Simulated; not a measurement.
SbPd at several levels of theory

One geometry, relaxed with PBE, and single points on it; plane waves with PAW potentials, scalar-relativistic unless the row names spin-orbit coupling. No spin polarisation. Meshes are on the primitive cell of 4 atoms. Gaps are the least over mesh and band path; pressure is positive in compression. Smearing is Gaussian, 0.10 eV.

```cif
data_structure
_symmetry_space_group_name_H-M 'P6_3/mmc'
_symmetry_Int_Tables_number 194
_cell_length_a 4.1452
_cell_length_b 4.1452
_cell_length_c 5.6843
_cell_angle_alpha 90.000
_cell_angle_beta 90.000
_cell_angle_gamma 120.000
_cell_volume 84.59
loop_
_atom_site_label
_atom_site_type_symbol
_atom_site_symmetry_multiplicity
_atom_site_Wyckoff_symbol
_atom_site_fract_x
_atom_site_fract_y
_atom_site_fract_z
_atom_site_occupancy
Sb1 Sb 2 c 0.33333 0.66667 0.25000 1
Pd1 Pd 2 a 0.00000 0.00000 0.00000 1
```

```
                       level cutoff (eV) k mesh gap (eV) pressure (GPa) rough cost with bands (core-min)
                         PBE          420  12×12×8         0             0.0                               1.3
                      r2SCAN          500  12×12×8         0            -2.7                               2.5
PBE with spin-orbit coupling          420  12×12×8         0             0.0                                 5
                         LDA          420  12×12×8         0            -7.9                               1.3
```

Spin-orbit coupling is left out except in a row that names it, which matters for the bands of heavy elements.

Hardware for the timed runs behind this: one thread of Arm Neoverse V1. The hosts were shared, and the program was a development build.
